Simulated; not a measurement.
Phonons of NaCoO₂ (R-3m)

```
Na Co O
1.0
     1.44487    0.83420    5.12196
    -1.44487    0.83420    5.12196
     0.00000   -1.66839    5.12196
Na Co O
1 1 2
Cartesian
  0.0000 0.0000 0.0000
  0.0000 0.0000 7.6829
  0.0000 0.0000 3.5211
  0.0000 0.0000 11.8447
```

The conventional cell has a = 2.890 Å, b = 2.890 Å, c = 15.366 Å, α = 90.00°, β = 90.00°, γ = 120.00°. Na (atom 1) has 6 O at 2.31 Å as nearest neighbours. Co (atom 2) is surrounded by 6 O at 1.92 Å. O (atom 3) is surrounded by 3 Co at 1.92 Å.

Unless marked otherwise, the numbers come from PBEsol, all-electron LAPW, scalar-relativistic. k mesh 8×8×8, fixed occupations, basis error target 0.5 meV/atom. The cell was relaxed by PAW under this functional. This phase needn't be the one found at ambient conditions.

Atoms are displaced by 0.01 Å in the primitive cell, which gives the zone-centre modes alone. Negative values stand for unstable modes. The zone centre has no LO-TO term.

Q: Is the structure dynamically stable at these wave vectors?

A: Yes, no mode is unstable there; wave vectors off this mesh aren't tested.

Q: How do the optical zone-centre modes decompose, and which are active?

A: Point group -3m: Γ_opt = 2Eu + 2A2u + Eg + A1g.

| label | cm⁻¹ | activity | mostly |
| --- | --- | --- | --- |
| Eu | 196.8 | IR | Na (79 %) |
| A2u | 299.8 | IR | Na (80 %) |
| Eg | 466.4 | Raman | O (100 %) |
| Eu | 535.5 | IR | O (69 %) |
| A2u | 547.3 | IR | O (66 %) |
| A1g | 575.4 | Raman | O (100 %) |

Q: How well do frozen-core PAW files reproduce these all-electron values?

A: With a cutoff of 420 eV and displacements of 0.0025 Å, the r.m.s. difference over the modes is 0.8 cm⁻¹; the largest difference is 467.7 (PAW) against 466.4 cm⁻¹ (LAPW).

Q: The cell is scaled evenly to 36.486 and 37.597 Å³ (from 37.041), with free atoms relaxed and the shape held, so these aren't the values under hydrostatic pressure. What are the mode Grüneisen parameters γ = −d ln ω/d ln V?

A: For the highest mode, 583.9 cm⁻¹ in the small cell and 567.0 in the large one give γ ≈ 0.98. From the change of the dynamical matrix on each mode:

```tsv
point	cm⁻¹	γ
Gamma	196.8	2.52
Gamma	299.8	2.43
Gamma	466.4	1.26
Gamma	535.5	1.44
Gamma	547.3	0.77
Gamma	575.4	0.98
```

Q: Linear response on PAW files adds the field. What are the dielectric tensor, the Born charges and the LO shift?

A: ε∞ = (10.01, 10.01, 4.14) along x, y, z with local fields. Born charges (xx, yy, zz): Na1 (0.94, 0.94, 1.54); Co2 (2.59, 2.59, 0.73); O3 (-1.77, -1.77, -1.13); O4 (-1.77, -1.77, -1.13). For q along x the macroscopic field gives longitudinal modes at 202.0 (from 196.5), 597.8 (from 536.3) cm⁻¹. For q along z the macroscopic field gives longitudinal modes at 345.3 (from 299.2), 598.6 (from 548.2) cm⁻¹. Without the field the optical modes lie at 196.5 (Eu), 299.2 (A2u), 467.7 (Eg), 536.3 (Eu), 548.2 (A2u), 576.0 (A1g) cm⁻¹. With the ions free to follow the field, the program's ε₀ is (13.15, 13.15, 6.58).

Caveats: zone-boundary modes aren't tested; the frozen-core PAW files of the compared runs were fitted under PBE, their cores solved anew for this functional; semilocal gaps are low, and ε∞ tends to come out large.

Time and hardware: 3 of the runs behind this (PBEsol phonon) took 26 s to 4.7 min of wall time each, on one thread of Intel Xeon 6975P-C (Granite Rapids). Launch command: `dft run input.yaml --threads 1 --pin off --max-ram 3072MiB --backend cpu --events-out ev --progress --plain --runs-dir out`. The hosts were shared with other jobs. The program was a development build.
